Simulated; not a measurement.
Molecular dynamics on a 2×2×1 supercell (12 atoms) of MgBr2 (P-3m1), relaxed with r2SCAN+rVV10. Forces come from PBE: Langevin thermostat and barostat (NPT), 1300 K, steps of 2 fs. Classical nuclei, no spin polarisation; a few dozen steps show the first response, not equilibrium.

```yaml
crystal:
  lattice:
    - [7.6544564056, 0.0, 0.0]
    - [-3.8272282028, 6.6289536994, 0.0]
    - [0.0, 0.0, 6.2704687886]
  atoms:
    - { symbol: Mg, position: [0.0, 0.0, 0.0] }
    - { symbol: Br, position: [0.1666666667, 0.3333333333, 0.2391986164] }
    - { symbol: Br, position: [0.3333333333, 0.1666666667, 0.7608013836] }
    - { symbol: Mg, position: [0.0, 0.5, 0.0] }
    - { symbol: Br, position: [0.1666666667, 0.8333333333, 0.2391986164] }
    - { symbol: Br, position: [0.3333333333, 0.6666666667, 0.7608013836] }
    - { symbol: Mg, position: [0.5, 0.0, 0.0] }
    - { symbol: Br, position: [0.6666666667, 0.3333333333, 0.2391986164] }
    - { symbol: Br, position: [0.8333333333, 0.1666666667, 0.7608013836] }
    - { symbol: Mg, position: [0.5, 0.5, 0.0] }
    - { symbol: Br, position: [0.6666666667, 0.8333333333, 0.2391986164] }
    - { symbol: Br, position: [0.8333333333, 0.6666666667, 0.7608013836] }
kpoints:
  mp_grid: { grid: [3, 3, 2] }
hamiltonian:
  xc: pbe
scf:
  occupations: { method: fermi_dirac, width: 0.112 }
md:
  ensemble: npt_langevin
  temperature: 1300
  timestep: 2.0
  n_steps: 40
  initial_velocities: maxwell_boltzmann
  seed: 9183
```

Run as `dft run input.yaml --threads 4 --pin off --max-ram 3686MiB --backend cpu --events-out ev --progress --plain --runs-dir out`. Wall time 2.5 min on 4 threads of Arm Neoverse V1, with other jobs on the host; peak host memory 0.86 GiB.

```tsv
step	t (fs)	T (K)	free energy F from step 0 (meV/atom)	kinetic energy (meV/atom)	pressure (GPa)	volume (Å³/atom)	largest force (eV/Å)
0	0	1192	0.0	154.0	2.36	26.51	0.05
1	2	1296	0.6	167.5	2.48	26.51	0.15
2	4	1240	2.3	160.3	2.53	26.51	0.29
3	6	1279	4.7	165.4	2.64	26.51	0.43
4	8	1401	8.2	181.1	2.79	26.52	0.56
5	10	1234	12.5	159.5	2.81	26.54	0.69
6	12	1157	17.1	149.6	2.84	26.57	0.84
7	14	1034	21.6	133.7	2.81	26.60	0.97
8	16	1056	26.0	136.5	2.82	26.65	1.10
9	18	1026	30.2	132.7	2.79	26.72	1.23
10	20	982	33.6	126.9	2.71	26.80	1.33
11	22	973	37.0	125.8	2.63	26.89	1.41
12	24	969	40.5	125.3	2.55	26.98	1.47
13	26	895	43.5	115.7	2.43	27.06	1.50
14	28	1056	46.5	136.4	2.41	27.14	1.52
15	30	1040	49.7	134.4	2.30	27.23	1.53
16	32	1054	53.0	136.2	2.19	27.32	1.53
17	34	1113	56.6	143.8	2.13	27.40	1.53
18	36	1072	60.5	138.6	2.04	27.47	1.52
19	38	998	64.7	129.0	1.96	27.53	1.52
20	40	1141	69.4	147.5	2.00	27.59	1.50
21	42	1008	74.6	130.3	1.89	27.67	1.46
22	44	1178	80.3	152.3	1.96	27.73	1.52
23	46	1057	86.6	136.6	1.88	27.81	1.62
24	48	956	93.0	123.6	1.82	27.89	1.72
25	50	969	100.0	125.3	1.81	27.98	1.82
26	52	925	106.9	119.5	1.77	28.07	1.92
27	54	871	113.3	112.6	1.75	28.15	2.02
28	56	835	119.2	107.9	1.74	28.23	2.11
29	58	697	124.1	90.1	1.67	28.31	2.17
30	60	706	128.9	91.2	1.69	28.40	2.25
31	62	711	132.9	91.8	1.69	28.49	2.31
32	64	731	135.5	94.5	1.66	28.59	2.31
33	66	606	137.1	78.4	1.55	28.69	2.29
34	68	623	137.8	80.5	1.50	28.79	2.26
35	70	602	137.6	77.8	1.43	28.88	2.18
36	72	689	136.7	89.1	1.39	28.99	2.09
37	74	725	135.5	93.7	1.30	29.11	1.97
38	76	736	134.6	95.2	1.20	29.24	1.86
39	78	701	133.9	90.6	1.07	29.36	1.75
40	80	626	133.1	80.9	0.93	29.48	1.65
```

The temperature starts at 1192 K, is lowest at step 35 (602 K, 70 fs) and ends at 626 K. The thermostat hasn't had time to restore it. The atoms start on their lattice sites with kinetic energy alone, so much of it first passes into potential energy.

Positions (Å) and forces (eV/Å) at step 40:
```
cell (Å): 7.930 0.000 0.000; -3.965 6.867 0.000; 0.000 0.000 6.496
Mg  -0.139  -0.386  -0.607     0.890  -0.021   1.104
Br   0.115   2.434   1.849    -0.625   0.128  -1.017
Br   1.907   1.033   4.772     0.140  -0.021  -0.082
Mg  -1.906   3.409   0.348     0.342   0.166  -0.227
Br  -2.093   5.912   1.041     0.295  -0.152   0.690
Br   0.200   4.562   5.018    -0.646   0.188  -0.078
Mg   4.263   0.017  -0.005    -0.397  -0.384   0.348
Br   3.706   2.600   1.209     0.936  -1.103   0.804
Br   6.099   0.989   4.933    -0.893   1.001  -0.186
Mg   1.730   3.094  -0.223     0.023   0.227   0.246
Br   2.027   5.687   1.677    -0.194   0.590  -0.944
Br   3.990   4.328   4.850     0.128  -0.619  -0.658
```
